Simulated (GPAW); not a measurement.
**ZnS: equation of state with BLYP**

The system is ZnS.

```xyz
2
Lattice="0.0000 2.7020 2.7020 2.7020 0.0000 2.7020 2.7020 2.7020 0.0000" Properties=species:S:1:pos:R:3 pbc="T T T"
Zn    4.0530    4.0530    4.0530
S     0.0000    0.0000    0.0000
```

```json
{
  "Program": "GPAW 26.7.0",
  "Task": "equation of state",
  "Functional": "BLYP",
  "Potentials or basis": "PAW data sets generated in the run's folder for this functional",
  "Cutoff": "600 eV",
  "Basis": "pw",
  "k mesh": "7 × 7 × 7",
  "Occupations": "fermi-dirac, width 0.05 eV",
  "Spin": "no spin polarisation",
  "Eigensolver": "davidson",
  "Maxiter": "150",
  "Eos scales": "[0.94, 0.96, 0.98, 1.0, 1.02, 1.04, 1.06]"
}
```

* Equilibrium volume: 21.11 Å³/atom (rough: see the caveat)
* Bulk modulus: 61 GPa (rough)

Energy against volume, from the lowest point:
| volume (Å³/atom) | energy (meV/atom) |
| --- | --- |
| 18.543 | 75.02 |
| 18.938 | 51.62 |
| 19.332 | 33.19 |
| 19.727 | 19.22 |
| 20.121 | 9.30 |
| 20.516 | 3.01 |
| 20.910 | 0.00 |

Wall time 75 s on 1 thread of Arm Neoverse V1 (shared host), peak memory 0.21 GiB.

Caveat: the minimum lies near or beyond the end of the volumes run.
